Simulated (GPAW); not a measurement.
NbRu:

```
CELL_PARAMETERS angstrom
3.18400 0.00000 0.00000
0.00000 3.18400 0.00000
0.00000 0.00000 3.18400
ATOMIC_POSITIONS crystal
Ru 0.50000 0.50000 0.50000
Nb 0.00000 0.00000 0.00000
```

* Program: GPAW 26.7.0
* Task: relaxation of cell and atoms
* Functional: PBEsol
* Potentials or basis: PAW data sets generated in the run's folder for this functional
* Cutoff: 600 eV
* Basis: pw
* k mesh: 8 × 8 × 8
* Occupations: fermi-dirac, width 0.05 eV
* Spin: no spin polarisation

At the start: pressure -10.2 GPa; volume 16.14 Å³/atom.

Where does the relaxation end?

Over 4 steps the energy falls by 23.2 meV/atom and the volume is 15.43 Å³/atom (-4.4 %); space group Pm-3m (No. 221, to 0.05 Å).

Step by step:
| step | energy change (eV) | largest force (eV/Å) | pressure (GPa) | volume (Å³) |
| --- | --- | --- | --- | --- |
| 1 | 0.0000 | 0.0000 | -10.24 | 32.28 |
| 2 | -0.0344 | 0.0000 | -5.44 | 31.57 |
| 3 | -0.0463 | 0.0000 | 0.30 | 30.83 |
| 4 | -0.0463 | 0.0000 | -0.01 | 30.86 |

Final structure:
```yaml
crystal:
  lattice:
    - [3.13675, 0.00000, 0.00000]
    - [0.00000, 3.13675, 0.00000]
    - [0.00000, 0.00000, 3.13675]
  atoms:
    - { symbol: Ru, position: [0.50000, 0.50000, 0.50000] }
    - { symbol: Nb, position: [0.00000, 0.00000, 0.00000] }
```

Caveat: the real-space grid changes only in steps as the cell moves.

The PBEsol cell relaxation behind this (2 atoms in its input) took 81 s of wall time on one thread of Arm Neoverse V1. The host was shared, so the time is rough.
